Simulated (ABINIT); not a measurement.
# InTe (Fm-3m) in ABINIT: settings compared

Aim: see how the results for InTe move with the level of theory and the settings. Levels: revPBE+D3, BLYP, RPBE, LDA. Tasks: equation of state, band structure.

Program: ABINIT 10.8.3 (patched build). These are calculated values, not measurements. Logs are shortened: lines on timing, memory, paths and dates and some standing lists are left out, and cuts for length are marked. The log counts tension as positive stress, the text compression.

**1. Starting point**

Symmetry: Fm-3m, No. 225, cubic system. The conventional cell has a = 6.160 Å, b = 6.160 Å, c = 6.160 Å, α = 90.00°, β = 90.00°, γ = 90.00°. Te (site symmetry m-3m) has 6 In at 3.08 Å as nearest neighbours. In (site symmetry m-3m) has 6 Te at 3.08 Å as nearest neighbours.

**2. Equation of state, revPBE+D3**

The input, run.abi:

```
ndtset 7
getwfk -1
scalecart1 3*0.9795861087
scalecart2 3*0.9864848297
scalecart3 3*0.9932883884
scalecart4 3*1.0000000000
scalecart5 3*1.0066227096
scalecart6 3*1.0131594038
scalecart7 3*1.0196128224

pp_dirpath "./"
pseudos "Te.GGA_PBE-JTH.xml, In.GGA_PBE-JTH.xml"

acell 4.3557777721 4.3557777721 4.3557777721 Angstrom
rprim
     0.0000000000     0.7071067812     0.7071067812
     0.7071067812     0.0000000000     0.7071067812
     0.7071067812     0.7071067812     0.0000000000
ntypat 2
znucl 52 49
natom 2
typat 1 2
xred
     0.5000000000     0.5000000000     0.5000000000
     0.0000000000     0.0000000000     0.0000000000

ecut 462.593566 eV
pawecutdg 34.0

kptopt 1
ngkpt 8 8 8
nshiftk 1
shiftk 0.0 0.0 0.0

ixc 14
vdw_xc 6

nband 14
occopt 3
tsmear 0.00183747

nstep 100
tolvrs 1.0e-9

iomode 3
prtwf 1
prtden 0
prteig 0
prtebands 0
enunit 2
```

Potentials or basis: JTH PAW PBE v2.0.

Launch:

```
$ abinit run.abi > log 2>&1
```

run.abo:

```text
.Version 10.8.3 of ABINIT
 DATASET    1 : space group Fm -3 m (#225); Bravais cF (face-center cubic)
================================================================================
 Values of the parameters that define the memory need for DATASET  1.
     intxc =       0    ionmov =       0      iscf =      17    lmnmax =      18
     lnmax =       6     mgfft =      30  mpssoang =       3    mqgrid =    3001
     natom =       2  nloc_mem =       2    nspden =       1   nspinor =       1
    nsppol =       1      nsym =      48    n1xccc =       1    ntypat =       2
    occopt =       3   xclevel =       2
       mpw =        1254          nfft =       27000          nkpt =          29
 PAW method is used; the additional fine FFT grid is defined by:
   mgfftf=        45    nfftf =     91125
================================================================================
================================================================================
[... 71 lines left out ...]
 DATASET    7 : space group Fm -3 m (#225); Bravais cF (face-center cubic)
================================================================================
 Values of the parameters that define the memory need for DATASET  7.
     intxc =       0    ionmov =       0      iscf =      17    lmnmax =      18
     lnmax =       6     mgfft =      32  mpssoang =       3    mqgrid =    3001
     natom =       2  nloc_mem =       2    nspden =       1   nspinor =       1
    nsppol =       1      nsym =      48    n1xccc =       1    ntypat =       2
    occopt =       3   xclevel =       2
       mpw =        1424          nfft =       32768          nkpt =          29
 PAW method is used; the additional fine FFT grid is defined by:
   mgfftf=        48    nfftf =    110592
================================================================================
================================================================================

--------------------------------------------------------------------------------
------------- Echo of variables that govern the present computation ------------
--------------------------------------------------------------------------------
 -outvars: echo values of preprocessed input variables --------
            acell      8.2312270546E+00  8.2312270546E+00  8.2312270546E+00 Bohr
              amu      1.27600000E+02  1.14820000E+02
             ecut      1.70000000E+01 Hartree
           enunit           2
           getwfk          -1
              ixc          14
           jdtset        1    2    3    4    5    6    7
         kptrlatt        8    0    0      0    8    0      0    0    8
          kptrlen1     6.45055654E+01
          kptrlen2     6.49598450E+01
          kptrlen3     6.54078580E+01
          kptrlen4     6.58498164E+01
          kptrlen5     6.62859206E+01
          kptrlen6     6.67163608E+01
          kptrlen7     6.71413172E+01
            natom           2
            nband          14
           ndtset           7
[... 129 lines left out ...]
         ecut(hartree)=     34.000   => boxcut(ratio)=   2.07893

--- Pseudopotential description ------------------------------------------------
- pspini: atom type   1  psp file is ./Te.GGA_PBE-JTH.xml
 Pseudopotential format is: paw10
 basis_size (lnmax)=  4 (lmn_size=  8), orbitals=   0   0   1   1
 Spheres core radius: rc_sph= 2.31107438
 Shapefunction is SIN type: shapef(r)=[sin(pi*r/rshp)/(pi*r/rshp)]**2
 Radius for shape functions =  2.10488624
 Compensation charge density is not taken into account in XC energy/potential

- pspini: atom type   2  psp file is ./In.GGA_PBE-JTH.xml
 Pseudopotential format is: paw10
 basis_size (lnmax)=  6 (lmn_size= 18), orbitals=   0   0   1   1   2   2
 Spheres core radius: rc_sph= 2.50644782
 Shapefunction is BESSEL type: shapef(r,l)=aa(1,l)*jl(q(1,l)*r)+aa(2,l)*jl(q(2,l)*r)
 Radius for shape functions =  1.40569481
 Compensation charge density is not taken into account in XC energy/potential

   2.58042277E+03                                ecore*ucvol(ha*bohr**3)
--------------------------------------------------------------------------------

================================================================================

--- !BeginCycle
iteration_state: {dtset: 1, }
solver: {iscf: 17, nstep: 100, nline: 4, wfoptalg: 10, }
tolerances: {tolvrs: 1.00E-09, }
...
[... 1296 lines left out ...]
-Cartesian components of stress tensor (GPa)         [Pressure= -1.0540E+00 GPa]
- sigma(1 1)=  1.05404611E+00  sigma(3 2)=  0.00000000E+00
- sigma(2 2)=  1.05404611E+00  sigma(3 1)=  0.00000000E+00
- sigma(3 3)=  1.05404611E+00  sigma(2 1)=  0.00000000E+00

== END DATASET(S) ==============================================================
================================================================================

 -outvars: echo values of variables after computation  --------
            acell      8.2312270546E+00  8.2312270546E+00  8.2312270546E+00 Bohr
           etotal1    -6.6332345033E+01
           etotal2    -6.6333824392E+01
           etotal3    -6.6334918117E+01
           etotal4    -6.6335715896E+01
           etotal5    -6.6336223678E+01
           etotal6    -6.6336460767E+01
           etotal7    -6.6336451749E+01
            fcart1    -0.0000000000E+00 -0.0000000000E+00 -0.0000000000E+00
                      -0.0000000000E+00 -0.0000000000E+00 -0.0000000000E+00
            fcart2    -0.0000000000E+00 -0.0000000000E+00 -0.0000000000E+00
                      -0.0000000000E+00 -0.0000000000E+00 -0.0000000000E+00
            fcart3    -0.0000000000E+00 -0.0000000000E+00 -0.0000000000E+00
                      -0.0000000000E+00 -0.0000000000E+00 -0.0000000000E+00
            fcart4    -0.0000000000E+00 -0.0000000000E+00 -0.0000000000E+00
                      -0.0000000000E+00 -0.0000000000E+00 -0.0000000000E+00
            fcart5    -0.0000000000E+00 -0.0000000000E+00 -0.0000000000E+00
                      -0.0000000000E+00 -0.0000000000E+00 -0.0000000000E+00
[... 38 lines left out ...]
                       0.0000000000E+00  0.0000000000E+00  0.0000000000E+00
           xangst1     3.0171252148E+00  3.0171252148E+00  3.0171252148E+00
                       0.0000000000E+00  0.0000000000E+00  0.0000000000E+00
           xangst2     3.0383732755E+00  3.0383732755E+00  3.0383732755E+00
                       0.0000000000E+00  0.0000000000E+00  0.0000000000E+00
           xangst3     3.0593282363E+00  3.0593282363E+00  3.0593282363E+00
                       0.0000000000E+00  0.0000000000E+00  0.0000000000E+00
           xangst4     3.0800000001E+00  3.0800000001E+00  3.0800000001E+00
                       0.0000000000E+00  0.0000000000E+00  0.0000000000E+00
           xangst5     3.1003979456E+00  3.1003979456E+00  3.1003979456E+00
                       0.0000000000E+00  0.0000000000E+00  0.0000000000E+00
           xangst6     3.1205309638E+00  3.1205309638E+00  3.1205309638E+00
                       0.0000000000E+00  0.0000000000E+00  0.0000000000E+00
           xangst7     3.1404074930E+00  3.1404074930E+00  3.1404074930E+00
                       0.0000000000E+00  0.0000000000E+00  0.0000000000E+00
             xred      5.0000000000E-01  5.0000000000E-01  5.0000000000E-01
                       0.0000000000E+00  0.0000000000E+00  0.0000000000E+00
 Calculation completed.
```

Run time: 1.8 min. Hardware: 1 thread of Arm Neoverse V1, shared host; peak memory 0.15 GiB.

What came out:

| Quantity | Value |
| --- | --- |
| Equilibrium volume | 30.67 Å³/atom |
| Bulk modulus | 45 GPa |
| Pressure derivative of the bulk modulus | 3.9 (rough: it moves with the points fitted) |

Energy against volume, from the lowest point:
| volume (Å³/atom) | energy (meV/atom) |
| --- | --- |
| 27.465 | 56.00 |
| 28.049 | 35.87 |
| 28.634 | 20.99 |
| 29.218 | 10.13 |
| 29.802 | 3.23 |
| 30.387 | 0.00 |
| 30.971 | 0.12 |

Caveat: the cutoff is too short for stress, so the log's stress isn't used; pressures at fixed basis lie under the slope of the energies; the PAW data sets were made with another functional, which shifts forces and pressure a little. The run has no spin-orbit coupling, so splittings on Te are missing.

**3. Equation of state, BLYP**

Edit run.abi of step 2 so:

```diff
@@ -13,3 +13,3 @@
 
-acell 4.3557777721 4.3557777721 4.3557777721 Angstrom
+acell 8.231227049 8.231227049 8.231227049
 rprim
@@ -26,3 +26,3 @@
 
-ecut 462.593566 eV
+ecut 17.0
 pawecutdg 34.0
@@ -34,4 +34,3 @@
 
-ixc 14
-vdw_xc 6
+ixc -106131
 
@@ -39,3 +38,3 @@
 occopt 3
-tsmear 0.00183747
+tsmear 0.05 eV
```

Potentials or basis: JTH PAW PBE v2.0.

Launch:

```
$ abinit run.abi > log 2>&1
```

Run time: 1.9 min. Hardware: 1 thread of Arm Neoverse V1, shared host; peak memory 0.15 GiB.

Results (log left out):

```yaml
Equilibrium_volume: "33.74 Å³/atom (rough: see the caveat)"
Bulk_modulus: 37 GPa (rough)
```

Energy against volume, from the lowest point:
```
volume (Å³/atom)  energy (meV/atom)
          27.465             157.06
          28.049             118.53
          28.634              85.87
          29.218              57.90
          29.802              34.49
          30.387              15.29
          30.971               0.00
```

Caveat: the cutoff is too short for stress, so the log's stress isn't used; pressures at fixed basis lie under the slope of the energies; the minimum lies near or beyond the end of the volumes run; the PAW data sets were made with another functional, which shifts forces and pressure a little.

**4. Band structure, RPBE, spin-orbit coupling, no magnetisation**

The input, run.abi:

```
ndtset 2

pp_dirpath "./"
pseudos "Te.GGA_PBE-JTH.xml, In.GGA_PBE-JTH.xml"

acell 3*1.0
rprim
     0.0000000000     5.8203564638     5.8203564638
     5.8203564638     0.0000000000     5.8203564638
     5.8203564638     5.8203564638     0.0000000000
ntypat 2
znucl 52 49
natom 2
typat 1 2
xcart
     3.0800000000     3.0800000000     3.0800000000
     0.0000000000     0.0000000000     0.0000000000 Angstrom

ecut 462.593566 eV
pawecutdg 34.0

ixc 15

occopt 3
tsmear 0.05 eV

nspinor 2
nspden 1
pawspnorb 1

nstep 100

iomode 3
prtwf 0
prteig 0
prtebands 0
prtden1 1
prtvha1 1
prtvclmb1 1
prtpot1 1

kptopt1 4
ngkpt1 8 8 8
nshiftk1 1
shiftk1 0.0 0.0 0.0
nband1 28
tolvrs1 1.0e-9

iscf2 -2
getden2 1
nband2 36
nbdbuf2 2
tolwfr2 1.0e-12
kptopt2 -9
ndivsm2 5
prteig2 1
kptbounds2
     0.0000000000     0.0000000000     0.0000000000
     0.5000000000     0.0000000000     0.5000000000
     0.5000000000     0.2500000000     0.7500000000
     0.3750000000     0.3750000000     0.7500000000
     0.0000000000     0.0000000000     0.0000000000
     0.5000000000     0.5000000000     0.5000000000
     0.6250000000     0.2500000000     0.6250000000
     0.5000000000     0.2500000000     0.7500000000
     0.5000000000     0.5000000000     0.5000000000
     0.3750000000     0.3750000000     0.7500000000
```

Potentials or basis: JTH PAW PBE v2.0.

Launch:

```
$ abinit run.abi > log 2>&1
```

run.abo:

```text
.Version 10.8.3 of ABINIT
 DATASET    1 : space group F4 3 2 (#209); Bravais cF (face-center cubic)
================================================================================
 Values of the parameters that define the memory need for DATASET  1.
     intxc =       0    ionmov =       0      iscf =      17    lmnmax =      18
     lnmax =       6     mgfft =      32  mpssoang =       3    mqgrid =    3001
     natom =       2  nloc_mem =       2    nspden =       1   nspinor =       2
    nsppol =       1      nsym =      24    n1xccc =       1    ntypat =       2
    occopt =       3   xclevel =       2
       mpw =        1363          nfft =       32768          nkpt =          32
 PAW method is used; the additional fine FFT grid is defined by:
   mgfftf=        45    nfftf =     91125
================================================================================
================================================================================

 DATASET    2 : space group F4 3 2 (#209); Bravais cF (face-center cubic)
================================================================================
 Values of the parameters that define the memory need for DATASET  2.
     intxc =       0    ionmov =       0      iscf =      -2    lmnmax =      18
     lnmax =       6     mgfft =      32  mpssoang =       3    mqgrid =    3001
     natom =       2  nloc_mem =       2    nspden =       1   nspinor =       2
    nsppol =       1      nsym =      24    n1xccc =       1    ntypat =       2
    occopt =       3   xclevel =       2
[... 1428 lines left out ...]
  -0.09548   -0.09548   -0.06404   -0.06404    0.11743    0.11743    0.14770    0.14770
   0.15076    0.15076    0.15683    0.15683    0.18521    0.18521    0.19213    0.19213
[... 491 lines left out ...]
   0.17933    0.17933    0.19948    0.19948    0.29548    0.29548    0.30686    0.30686
   0.41557    0.41557    0.46663    0.46663
 kpt#  86, nband= 36, wtk=  1.00000, kpt=  0.3889  0.3889  0.7222 (reduced coord)
  -0.60298   -0.60298   -0.60162   -0.60162   -0.57313   -0.57313   -0.57071   -0.57071
  -0.56925   -0.56925   -0.44281   -0.44281   -0.25923   -0.25923   -0.21206   -0.21206
  -0.13876   -0.13876   -0.08437   -0.08437    0.10719    0.10719    0.12566    0.12566
   0.17857    0.17857    0.20419    0.20419    0.30000    0.30000    0.32383    0.32383
   0.41633    0.41633    0.47024    0.47024
 kpt#  87, nband= 36, wtk=  1.00000, kpt=  0.3750  0.3750  0.7500 (reduced coord)
  -0.60311   -0.60311   -0.60160   -0.60160   -0.57332   -0.57332   -0.57069   -0.57069
  -0.56919   -0.56919   -0.44126   -0.44126   -0.25217   -0.25217   -0.21899   -0.21899
  -0.14344   -0.14344   -0.09274   -0.09274    0.10704    0.10704    0.13588    0.13588
   0.17940    0.17940    0.21119    0.21119    0.30862    0.30862    0.33717    0.33717
   0.42246    0.42246    0.46090    0.46090

== END DATASET(S) ==============================================================
================================================================================

 -outvars: echo values of variables after computation  --------
            acell      1.0000000000E+00  1.0000000000E+00  1.0000000000E+00 Bohr
           etotal1    -6.6299616505E+01
            fcart1     9.0356539744E-32  9.0356539744E-32 -2.7106961923E-31
                      -9.0356539744E-32 -9.0356539744E-32  2.7106961923E-31
            rprim      0.0000000000E+00  5.8203564638E+00  5.8203564638E+00
                       5.8203564638E+00  0.0000000000E+00  5.8203564638E+00
                       5.8203564638E+00  5.8203564638E+00  0.0000000000E+00
           strten1    -1.3459759539E-04 -1.3459759539E-04 -1.3459759539E-04
                       0.0000000000E+00  0.0000000000E+00  0.0000000000E+00
           xangst      3.0800000000E+00  3.0800000000E+00  3.0800000000E+00
                       2.1145763842E-09  2.1145765979E-09  2.1145763842E-09
             xred      5.0000000034E-01  5.0000000034E-01  5.0000000034E-01
                       3.4327542198E-10  3.4327535259E-10  3.4327542198E-10
 Calculation completed.
```

Wall time 5.1 min (1 thread of Arm Neoverse V1, shared host); peak memory 0.22 GiB.

Results:

- Free energy: -1804.1045 eV
- Band gap on the k mesh: none (metal or under the smearing width)
- Valence electrons inside the program's atomic spheres: Te 3.11; In 11.09

Levels at the corners of the path, in eV from the Fermi level:
```tsv
point	band 17	band 18	band 19	band 20	band 21	band 22	band 23	band 24
Γ	-1.49	-1.49	-1.49	-1.49	4.90	4.90	5.48	5.48
X	-3.63	-3.63	-3.19	-3.19	2.69	2.69	6.56	6.56
W	-4.46	-4.46	0.20	0.20	2.51	2.51	5.17	5.17
K	-2.90	-2.90	-1.52	-1.52	3.91	3.91	4.70	4.70
Γ	-1.49	-1.49	-1.49	-1.49	4.90	4.90	5.48	5.48
L	-1.25	-1.25	1.02	1.02	1.73	1.73	1.99	1.99
U	-2.90	-2.90	-1.52	-1.52	3.91	3.91	4.70	4.70
W	-4.46	-4.46	0.20	0.20	2.51	2.51	5.17	5.17
L	-1.25	-1.25	1.02	1.02	1.73	1.73	1.99	1.99
K	-2.90	-2.90	-1.52	-1.52	3.91	3.91	4.70	4.70
```

Caveat: the cutoff is too short for stress, so the log's stress isn't used; the PAW data sets were made with another functional, which shifts forces and pressure a little.

**5. Equation of state, LDA**

The input, run.abi:

```
# Datasets: one volume each
ndtset 7
getwfk -1
scalecart1 3*0.9795861087
scalecart2 3*0.9864848297
scalecart3 3*0.9932883884
scalecart4 3*1.0000000000
scalecart5 3*1.0066227096
scalecart6 3*1.0131594038
scalecart7 3*1.0196128224

# Pseudopotentials
pp_dirpath "./"
pseudos "Te.LDA_PW-JTH.xml, In.LDA_PW-JTH.xml"

# Structure
acell 4.3557777721 4.3557777721 4.3557777721 Angstrom
rprim
     0.0000000000     0.7071067812     0.7071067812
     0.7071067812     0.0000000000     0.7071067812
     0.7071067812     0.7071067812     0.0000000000
ntypat 2
znucl 52 49
natom 2
typat 1 2
xred
     0.5000000000     0.5000000000     0.5000000000
     0.0000000000     0.0000000000     0.0000000000

# Plane-wave basis
ecut 462.593566 eV
pawecutdg 34.0

# k points
kptopt 1
ngkpt 8 8 8
nshiftk 1
shiftk 0.0 0.0 0.0

# Exchange and correlation
ixc 7

# Bands and occupations
nband 14
occopt 3
tsmear 0.05 eV

# SCF cycle
nstep 100
tolvrs 1.0e-9

# Output
iomode 3
prtwf 1
prtden 0
prteig 0
prtebands 0
enunit 2
```

Potentials or basis: JTH PAW LDA v2.0.

Launch:

```
$ abinit run.abi > log 2>&1
```

Wall time 83 s (1 thread of Arm Neoverse V1, shared host); peak memory 0.13 GiB.

It converged, with:

```yaml
Equilibrium_volume: 28.44 Å³/atom
Bulk_modulus: 52 GPa
Pressure_derivative_of_the_bulk_modulus: "4.0 (rough: it moves with the points fitted)"
```

Energy against volume, from the lowest point:
```tsv
volume (Å³/atom)	energy (meV/atom)
27.465	5.48
28.049	0.44
28.634	0.00
29.218	3.08
29.802	9.53
30.387	19.15
30.971	31.66
```

Caveat: the cutoff is too short for stress, so the log's stress isn't used; pressures at fixed basis lie under the slope of the energies.

**6. Summary**

| task | level | potentials or basis | spin | V0 of scaled cells (Å³/atom) | B0 (GPa) |
| --- | --- | --- | --- | --- | --- |
| equation of state | revPBE+D3 | JTH PAW PBE v2.0 | off | 30.67 | 45 |
| equation of state | BLYP | JTH PAW PBE v2.0 | off | - | - |
| band structure | RPBE | JTH PAW PBE v2.0 | SOC, no magnetisation | - | - |
| equation of state | LDA | JTH PAW LDA v2.0 | off | 28.44 | 52 |

Alike in all rows: cell as given; k mesh 8 × 8 × 8; cutoff (eV) 463; smearing fermi-dirac 0.05 eV.

Caveats: pressures at fixed basis lie under the slope of the energies (some runs); the PAW data sets were made with another functional, which shifts forces and pressure a little (some runs); the minimum lies near or beyond the end of the volumes run (some runs).

Total energies depend on the potentials used, so only differences within one code and one set of settings carry meaning.
